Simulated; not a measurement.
# HfRu: frozen-core PAW against all-electron methods

```xyz
2
Lattice="3.2250 0.0000 0.0000 0.0000 3.2250 0.0000 0.0000 0.0000 3.2250" Properties=species:S:1:pos:R:3 pbc="T T T"
Hf    0.0000    0.0000    0.0000
Ru    1.6125    1.6125    1.6125
```

Atoms are numbered in the order listed.

The conventional cell has a = 3.225 Å, b = 3.225 Å, c = 3.225 Å, α = 90.00°, β = 90.00°, γ = 90.00°. Hf (atom 1) is surrounded by 8 Ru at 2.79 Å. Ru (atom 2) is surrounded by 8 Hf at 2.79 Å.

The cell is COD entry 1523508, as deposited and not checked against the literature; nothing was relaxed.

Spin–orbit coupling is left out, though it moves levels of the heavy atoms by tenths of an eV or more.

All numbers are computed: DFT, PBE, PAW with the program's default frozen-core files, scalar-relativistic; DFT, PBE, all-electron LAPW, scalar-relativistic.

For PAW: a Γ-centred 11×11×11 k mesh, Fermi–Dirac smearing of 0.08 eV, cutoff 420 eV, no spin polarisation. LAPW targets a basis error of 0.5 meV/atom. The runs share mesh, smearing and spin set-up. Plane-wave (PAW) pressures include the program's estimate of the Pulay term.

Stress and pressure are positive in compression.

Levels count from the Fermi level.

PAW results:

| quantity | PAW |
| --- | --- |
| pressure (GPa) | 4.43 |
| highest filled level at R (eV) | -1.778 |
| lowest empty level at R (eV) | 0.159 |
| highest filled level at Γ (eV) | -1.598 |
| lowest empty level at Γ (eV) | 2.164 |
| highest filled level at M (eV) | -3.129 |
| lowest empty level at M (eV) | 0.085 |

(1) What does full-potential LAPW give for the same quantities?

Answers

(1) 
```tsv
quantity	LAPW
pressure (GPa)	4.42
highest filled level at R (eV)	-1.779
lowest empty level at R (eV)	0.160
highest filled level at Γ (eV)	-1.598
lowest empty level at Γ (eV)	2.166
highest filled level at M (eV)	-3.129
lowest empty level at M (eV)	0.085
```

Of two timed runs behind this (inputs of 2 atoms), the shorter took 16 s of wall time and the longer 44 s, on one thread (processor not recorded). The program was a development build.
